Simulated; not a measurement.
CdS: checking an input

CdS is taken as a measured crystal structure (space group P6_3mc), 4 atoms in the cell. Source: COD entry 9008862; the sample's temperature and pressure aren't taken into account, and it need not be the stable phase.

These are results of DFT, PBE, PAW, plane waves, scalar-relativistic, not measurements.

```yaml
crystal:
  lattice:
    - [4.1347992, 0.0, 0.0]
    - [-2.0673996, 3.58084115, 0.0]
    - [0.0, 0.0, 6.749]
  atoms:
    - { symbol: Cd, position: [0.33333333, 0.66666667, 0.0] }
    - { symbol: Cd, position: [0.66666667, 0.33333333, 0.5] }
    - { symbol: S, position: [0.33333333, 0.66666667, 0.385] }
    - { symbol: S, position: [0.66666667, 0.33333333, 0.885] }
hamiltonian:
  xc: pbe
  pseudopotentials: { kind: paw }
basis:
  ecutwfc: 420
kpoints:
  mp_grid: { grid: [5, 5, 3] }
scf:
  occupations: { method: fermi_dirac, width: 0.05 }
  lower_state_search: "off"
  algorithm: density_mixing
  max_iter: 100
  mixing: { algorithm: broyden, ndim: 8, beta: 2.0 }
output:
  forces: true
  stress: true
```

Gaps of semilocal functionals run low against measured ones.

Command:
```sh
dft run input.yaml --threads 2 --pin off --max-ram 5120MiB --backend cpu --events-out ev --progress --plain --runs-dir out
```

Machine: 2 threads of Arm Neoverse V2 (shared host).

Does the program run this input?

No, it refuses it: invalid value for `scf.mixing.beta`: must be finite and in (0, 1]; got 2

What has to change?

The setting at fault is “Broyden, β 2.0, history 8”: with the default settings (MSR1 mixing, preconditioner Resta) the same cell converges in 6 iterations, with a gap of 1.22 eV on the k-mesh. Changes that cure it: β lowered to 0.5 (6 iterations).
